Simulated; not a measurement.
# Field gradients at the nuclei of NaScSe2

```
Na Sc Se
1.0
     1.95955    1.13135    6.90267
    -1.95955    1.13135    6.90267
     0.00000   -2.26269    6.90267
Na Sc Se
1 1 2
Direct
  0.00000 0.00000 0.00000
  0.50000 0.50000 0.50000
  0.23958 0.23958 0.23958
  0.76042 0.76042 0.76042
```

Atoms are numbered in the order listed.

The cell is COD entry 7062019, as deposited and not checked against the literature; nothing was relaxed.

Methods: DFT, PBEsol, all-electron PAW with datasets made for the crystal, scalar-relativistic; DFT, PBEsol, PAW with the program's default frozen-core files, scalar-relativistic.

For the crystal-made all-electron datasets (AE datasets): a Γ-centred 7×7×7 k mesh, Fermi–Dirac smearing of 0.02 eV, cutoff 320 eV (chosen by the program for this cell), no spin polarisation. PAW takes a cutoff of 420 eV at this cell (files made with PBE, cores remade for this functional). The runs share mesh, smearing and spin set-up.

Vzz is the principal value of largest size of the traceless field-gradient tensor, in 10²¹ V/m², and η = (Vxx − Vyy)/Vzz with |Vzz| ≥ |Vyy| ≥ |Vxx|.

Q: Give the field gradient at each independent site.

A: 
| site | site symmetry | Vzz (η), AE datasets | Vzz (η), PAW |
| --- | --- | --- | --- |
| Na1 | -3m | -0.23 (η = 0.00) | -0.23 (η = 0.00) |
| Sc2 | -3m | -0.07 (η = 0.00) | -0.08 (η = 0.00) |
| Se3 | 3m | -0.12 (η = 0.00) | -0.11 (η = 0.00) |

Time and hardware: of two timed runs behind this (inputs of 4 atoms), the shorter needed 26 s of wall time and the longer 27 s, on one thread of Intel Xeon 6975P-C (Granite Rapids). Launch command: `dft run input.yaml --threads 1 --pin off --max-ram 4096MiB --backend cpu --events-out ev --progress --plain --runs-dir out`. The hosts were shared, so the times are rough. The program was a development build.
